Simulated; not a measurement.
## Na on a Zn site in ZnSe

Level of theory: PBEsol, collinear spin where a state has unpaired electrons to hold, scalar-relativistic; plane waves to 420 eV (PAW set soft_2), k-mesh 2×2×2 shifted by half a step.

The relaxed host crystal (Kohn–Sham gap 1.24 eV over the whole zone):

```
CELL_PARAMETERS angstrom
0.00000 2.81662 2.81662
2.81662 0.00000 2.81662
2.81662 2.81662 0.00000
ATOMIC_POSITIONS crystal
Zn 0.00000 0.00000 0.00000
Se 0.75000 0.75000 0.75000
```

Supercell of 32 atoms, rows of the matrix [[-1,3,-1],[3,-1,-1],[-1,-1,-1]] times the cell vectors; Na on a Zn site at (0.000, 0.000, 0.000) in fractions of the cell above. Atoms are relaxed at the host's cell; charged cells sit in a uniform background.

Q: How does the lattice relax around the defect, and where do the electrons go?

A: Distances from the Na atom (Å), by shell of the perfect crystal:

```csv
shell,perfect crystal,charge 0,charge -1
4 Se,2.44,2.67,2.64
```

| charge | moment of the cell (μB) | moment on Na (μB) | gap of the cell on the mesh (eV) | carriers |
| --- | --- | --- | --- | --- |
| 0 | 1.00 | 0.01 | 0.00 | in a band of the host or near its edge |
| -1 | 0.00 | 0.00 | 2.95 | none in the bands |

On this mesh the host's own supercell has a gap of 3.15 eV.

At charge 0 a carrier lies in a band of the host or at its edge (levels aligned by the semicore states), so it isn't shown to be bound to the defect (semilocal functionals spread carriers too far and can miss a bound one), and no level is taken from that state.

Q: Where are the charge-transition levels, and which charge is stable?

A: No transition between neighbouring charges can be given. Lowest charge for a Fermi level at mid gap: -1, at the conduction band bottom: -1 (among the charges 0, -1). With the Fermi level at the valence band top the state -1 costs 1.16 eV, and 0.54 eV with the Fermi level at mid gap, which lies 0.62 eV above the valence band top; atoms are taken from and to the elements' standard states.

No formation energy is given for the neutral state, since the neutral cell holds a carrier in a band.

Relaxed cell at charge -1:

```
ZnSe Na_Zn charge -1
1.0
     5.6332   -5.6332    5.6332
    -5.6332    5.6332    5.6332
    -5.6332   -5.6332   -5.6332
Na Zn Se
1 15 16
Direct
  0.2500 0.7500 0.0000
  0.5043 0.7500 0.7502
  0.7500 0.7500 0.5000
  0.0002 0.0043 0.0000
  0.2500 0.0043 0.7502
  0.0002 0.7500 0.2543
  0.7500 0.2500 0.0000
  0.4998 0.9998 0.5041
  0.7541 0.9998 0.2498
  0.9957 0.2459 0.7457
  0.5043 0.5002 0.0000
  0.2500 0.2500 0.5000
  0.7459 0.4957 0.7457
  0.4998 0.2541 0.2498
  0.9957 0.4957 0.4959
  0.2500 0.5002 0.2543
  0.2500 0.0210 0.0000
  0.5009 0.0009 0.7540
  0.7469 0.9960 0.4969
  0.9991 0.2531 0.0000
  0.2500 0.2531 0.7491
  0.0040 0.0009 0.2509
  0.7531 0.4991 0.0000
  0.4960 0.2469 0.4969
  0.7469 0.2469 0.2460
  0.9790 0.4790 0.7290
  0.5210 0.7500 0.0000
  0.2500 0.4991 0.5031
  0.7531 0.7500 0.7491
  0.5009 0.5040 0.2509
  0.9991 0.7500 0.5031
  0.2500 0.7500 0.2710
```

Caveats: semilocal functionals make gaps too small, which shifts levels too; small supercell, so energies and levels can be off by tenths of an eV; the atoms kept the symmetry of the start, so a distorted state could lie lower; the program doubts the potential alignment, as is usual in cells this small.

Time and hardware: 6 of the runs behind this took 1.2 s to 2.1 min of wall time each (median 8.3 s), on 8 threads of Arm Neoverse V1. Among them: PBEsol cell relaxation (2 atoms), 2 s; PBEsol phonon run, 7.8 s; PBEsol single point (32 atoms), 8.7 s; PBEsol relaxation (2 runs, 32 atoms), 44 s to 2.1 min each. Launch command: `dft run input.yaml --threads 8 --pin off --max-ram 16384MiB --backend cpu --events-out ev --progress --plain --runs-dir out`. Each time covers all that its run computed. The machines were shared with other jobs. The program was a development build.
